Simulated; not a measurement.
Input and command of a calculation (plane waves; scalar-relativistic PAW potentials unless the input names others):

```yaml
crystal:
  lattice:
    - [0.0, 2.2439928056, 2.2439928056]
    - [2.2439928056, 0.0, 2.2439928056]
    - [2.2439928056, 2.2439928056, 0.0]
  atoms:
    - { symbol: W, position: [0.0, 0.0, 0.0] }
    - { symbol: C, position: [0.5, 0.5, 0.5] }
basis:
  ecutwfc: 420
kpoints:
  mp_grid: { grid: [16, 16, 16] }
hamiltonian:
  xc: pbe
scf:
  occupations: { method: gaussian, width: 0.1 }
  mixing: { algorithm: anderson, beta: 1.5, ndim: 1, preconditioner: none }
  max_iter: 60
output:
  forces: true
  eigenvalues: true
  stress: true
```

```bash
dft run input.yaml --threads 1 --pin off --max-ram 1331MiB --backend cpu --events-out ev --progress --plain --runs-dir out
```

Q: What will the program do with this input?

A: The program refuses it, because of mixing far too strong (scf.mixing: not typed → {"algorithm": "anderson", "beta": 1.5, "ndim": 1, "preconditioner": "none"}). Without that key it is accepted.

Abridged log:
```
Error: invalid value for `scf.mixing.beta`: must be finite and in (0, 1]; got 1.5
```